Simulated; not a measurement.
**TaSe₂ (P6_3/mmc): electronic heat capacity and spin susceptibility from the density of states**

The calculation used DFT PBE+D3(BJ), scalar-relativistic, plane waves, PAW.

Plane waves to 420 eV, a k mesh through Γ of 12×12×2 on the computed 12-atom cell and Gaussian smearing (0.10 eV); no spin polarisation.

Relaxed cell: P6_3/mmc, a = 3.432 Å, b = 3.432 Å, c = 24.556 Å, α = 90.00°, β = 90.00°, γ = 120.00°, 12 atoms in the primitive cell.

The density of states at the Fermi level is 6.698 states/eV in the cell of 12 atoms (4 formula units; both spins, tetrahedra on a 18×18×3 mesh).

Task: What Sommerfeld coefficient and Pauli susceptibility does this give?

Result: Per formula unit N(E_F) = 1.674 states/eV. γ = (π²/3) k_B² N(E_F) N_A = 2.357 mJ/(mol K²) per state/eV, so γ = 3.9 mJ/(mol K²), a mole of formula units. χ_P = μ_B² N(E_F) N_A = 3.23×10⁻⁵ emu/mol per state/eV gives 5.4×10⁻⁵ emu/mol. This is the bare band result: a measured γ of the same phase is as a rule larger by a factor 1 + λ from phonons and spin fluctuations, the spin part of χ is larger by the Stoner factor, and a measured χ also holds orbital and core terms. N(E_F) at one energy is sensitive to the mesh where the density of states has sharp peaks.

Spin-orbit coupling is left out, which matters for the bands of heavy elements.

Cost: 1 run of about 4.8 core-minutes, on Arm Neoverse V2 (shared hosts).